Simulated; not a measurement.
A 2-atom cell of BAs (F-43m) from a materials database, relaxed with r2SCAN: space group F-43m (No. 216), cubic; a = 4.784 Å in the conventional setting, 13.68 Å³ an atom. B is surrounded by 4 As at 2.07 Å; As is surrounded by 4 B at 2.07 Å. One-shot G0W0@PBE in a plane-wave code on a 6×6×6 mesh (contour deformation, no spin-orbit coupling), from a PBE gap of 1.284 eV over the mesh points (the G0W0 gap is indirect on the mesh); the number N of bands summed and the screening cutoff rise together. Calculated for a static, non-magnetic cell.

```
  N  cutoff (eV)  1000/N  G0W0 gap (eV)
 90          120  11.111          1.875
211          220   4.739          1.954
```

**Question.** Lay a straight line in 1000/N through these rows.

**Answer.** The slope is -0.0124 eV per unit of 1000/N and the intercept 2.013 eV.

**Question.** Predict the gap at N = 381 (300 eV).

**Answer.** 2.013 + (-0.0124) × 2.625 = 1.980 eV; the run gives 1.974 eV, -0.006 eV from the line.

**Question.** With that run's result added, what limit do the last two rows suggest?

**Answer.** Their slope is (1.974 − 1.954)/(2.625 − 4.739) = -0.0095, which meets 1/N = 0 at 2.00 eV, against 2.013 eV from the first line. The slope flattens, so the first line overshoots; the k mesh isn't extrapolated.

The runs are scalar-relativistic, without spin-orbit coupling.

Timing: 3 timed runs behind this (inputs of 2 atoms) took 11 to 16 s of wall time each, on one NVIDIA H100 GPU, with 4 threads of AMD EPYC 7R13 (Zen 3). The hosts were shared, and the program was a development build.
